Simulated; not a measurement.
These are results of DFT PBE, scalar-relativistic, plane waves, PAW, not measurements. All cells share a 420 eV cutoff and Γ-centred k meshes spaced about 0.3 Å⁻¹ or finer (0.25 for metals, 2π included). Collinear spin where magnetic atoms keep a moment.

These are static total energies at zero pressure.

Two relaxed structures of GaCo:

A. (no moments)

Space group Pm-3m (No. 221). a = 2.882 Å, b = 2.882 Å, c = 2.882 Å, α = 90.00°, β = 90.00°, γ = 90.00°
```
atom  site  symmetry       x       y       z
  Ga    1a      m-3m  0.0000  0.0000  0.0000
  Co    1b      m-3m  0.5000  0.5000  0.5000
```

B. (ferromagnetic moments up to 0.8 μB)

Space group P-6m2 (No. 187). a = 2.777 Å, b = 2.777 Å, c = 3.787 Å, α = 90.00°, β = 90.00°, γ = 120.00°
```json
{"atom": "Ga", "site": "1a", "symmetry": "-6m2", "x": "0.0000", "y": "0.0000", "z": "0.0000"}
{"atom": "Co", "site": "1d", "symmetry": "-6m2", "x": "0.3333", "y": "0.6667", "z": "0.5000"}
```

Question: Which would you expect to be lower, and how large is the difference?

Answer: A is lower, by 116 meV/atom. A has the caesium chloride type, space group Pm-3m (No. 221), 12.0 Å³/atom and no gap on its mesh; B has space group P-6m2 (No. 187), 12.6 Å³/atom and no gap. Counting all near atoms (those within 1.25 times the shortest distance at each site; a plus sign parts nearer from farther groups), A has Ga 8+6, Co 8+6 and B has Ga 6+6, Co 6+6. Their magnetic states differ too. The denser one is the lower, and pressure would at first widen the difference. In A, Ga has 8 Co at 2.50 Å and 6 Ga at 2.88 Å; Co has 8 Ga at 2.50 Å and 6 Co at 2.88 Å. In B, around Ga lie 6 Co at 2.48 Å and 6 Ga at 2.78 Å; Co has 6 Ga at 2.48 Å and 6 Co at 2.78 Å. Both come from trial cells of a structure search. A has the structure into which a cell as deposited in COD relaxes.

Another magnetic order may lie lower. Trial moments fell under 0.15 μB along the way in Pm-3m; another start might hold them. Cells relaxed within their symmetry can be saddle points.

Timing: 5 of the runs behind this (PBE cell relaxation; inputs of 2 atoms) took 12 s to 3 min of wall time each (median 53 s), on one thread of Arm Neoverse V1. Launch command: `dft run input.yaml --threads 1 --pin off --max-ram 2560MiB --backend cpu --events-out ev --progress --plain --runs-dir out`. The hosts were shared, so the times are rough. The program was a development build.
